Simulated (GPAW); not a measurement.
Write an ASE script for GPAW 26.7.0 that does the following.

```
Task                : equation of state
Functional          : LDA
Potentials or basis : the program's PAW data sets (release 1.2.1) made for this functional
Cutoff              : 800 eV
Basis               : pw
k mesh              : 11 × 11 × 11
Occupations         : fermi-dirac, width 0.05 eV
Spin                : no spin polarisation
Maxiter             : 150
Eos scales          : [0.94, 0.96, 0.98, 1.0, 1.02, 1.04, 1.06]
```

The system is LiH.

```
CELL_PARAMETERS angstrom
0.00000 2.03675 2.03675
2.03675 0.00000 2.03675
2.03675 2.03675 0.00000
ATOMIC_POSITIONS crystal
Li 0.00000 0.00000 0.00000
H 0.50000 0.50000 0.50000
```

These files were run (other wordings do the same):

run.py

```python
from ase import Atoms
from ase.eos import EquationOfState
from ase.io import Trajectory
from ase.units import GPa
from gpaw import GPAW, PW

atoms = Atoms(['Li', 'H'],
              cell=[[0.0, 2.03675, 2.03675],
                    [2.03675, 0.0, 2.03675],
                    [2.03675, 2.03675, 0.0]],
              scaled_positions=[[0.0, 0.0, 0.0],
                                [0.5, 0.5, 0.5]],
              pbc=True)

traj = Trajectory('eos.traj', 'w')
volumes, energies = [], []
for x in [0.94, 0.96, 0.98, 1.0, 1.02, 1.04, 1.06]:
    a = atoms.copy()
    a.set_cell(atoms.cell * x**(1 / 3), scale_atoms=True)
    calc = GPAW(mode=PW(800),
                xc='LDA',
                kpts={'size': (11, 11, 11), 'gamma': True},
                occupations={'name': 'fermi-dirac', 'width': 0.05},
                nbands=8,
                convergence={'density': 1e-05, 'energy': 1e-05},
                maxiter=150,
                txt=f'eos-{x:.2f}.txt')
    a.calc = calc
    energies.append(a.get_potential_energy(force_consistent=True))
    volumes.append(a.get_volume())
    p = -a.get_stress()[:3].mean() / GPa
    calc.write(f'eos-{x:.2f}.gpw')
    traj.write(a)
    print(f'{x:.2f} {volumes[-1]:10.4f} A^3 {energies[-1]:14.6f} eV {p:9.3f} GPa', flush=True)

v0, e0, B = EquationOfState(volumes, energies, eos='birchmurnaghan').fit()
print(f'V0 = {v0:.4f} A^3, E0 = {e0:.6f} eV, B0 = {B / GPa:.2f} GPa')
```

Potentials or basis: the program's PAW data sets (release 1.2.1) made for this functional, pw.

Launch:

```bash
$ OMP_NUM_THREADS=1 python run.py
```

It gave:

The equilibrium volume is 7.65 Å³/atom (rough: see the caveat) and the bulk modulus is 40 GPa (rough).

Caveat: the data sets keep Ga 3d, Li 1s and Be 1s frozen, and some such compounds lay over 1.5 % in volume off other programs; the minimum lies near or beyond the end of the volumes run.

Wall time 33 s on 1 thread of Arm Neoverse V2, on a shared host, peak memory 0.18 GiB.
